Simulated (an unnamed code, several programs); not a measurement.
A 10-atom cell of Cs₂S₃ started from a crystallographic database, relaxed with r2SCAN in the unnamed code (plane waves, PAW): the symmetry is Cmc2_1 (No. 36, orthorhombic); a = 7.727 Å, b = 11.129 Å, c = 8.174 Å in the conventional setting, 35.15 Å³ an atom. Cs has 8 S at 3.42–4.01 Å; Cs has 7 S at 3.48–3.67 Å; S has 2 S at 2.09 Å and 3 Cs at 3.42–4.01 Å; S has 1 S at 2.09 Å and 6 Cs at 3.52–3.67 Å. The cell was then scaled with its shape and fractional coordinates held, which makes it stiffer than a relaxed compression. (Simulation; spin polarisation is off.)

```csv
V (Å³/atom),E (meV/atom)
33.038,11.83
35.147,0.00
36.202,2.50
37.256,9.48
```

Problem. Pass a cubic E = c₀ + c₁u + c₂u² + c₃u³, with u = V − 35.411 Å³, through these points.

Solution. c₀ = 0.16, c₁ = +1.216, c₂ = 2.301, c₃ = -0.1198 (meV and Å³).

Problem. Where is the minimum, and what bulk modulus follows?

Solution. dE/du = 0 at u = -0.259, so V₀ = 35.15 Å³. B = V₀ d²E/dV² = 35.15 × (2c₂ + 6c₃u) = 35.15 × 4.787 = 168 meV/Å³, and 1 meV/Å³ is 0.16022 GPa: 27 GPa. A third-order Birch-Murnaghan fit to all five points gives 35.15 Å³ and 27 GPa.

Problem. Predict the energy and the pressure at the withheld volume, 34.093 Å³.

Solution. With u = -1.318: E ≈ 2.83 meV and P = −dE/dV ≈ +0.88 GPa. The run gives 2.79 meV and, from its stress, +0.87 GPa.

Time and hardware: 5 of the runs behind this (r2SCAN single point; inputs of 10 atoms) took 25 to 29 s of wall time each (median 27 s), on 2 threads of Arm Neoverse V2. Launch command: `dft run input.yaml --threads 2 --pin off --max-ram 3686MiB --backend cpu --events-out ev --progress --plain --runs-dir out`. The hosts were shared, so the times are rough. The unnamed code was a development build.
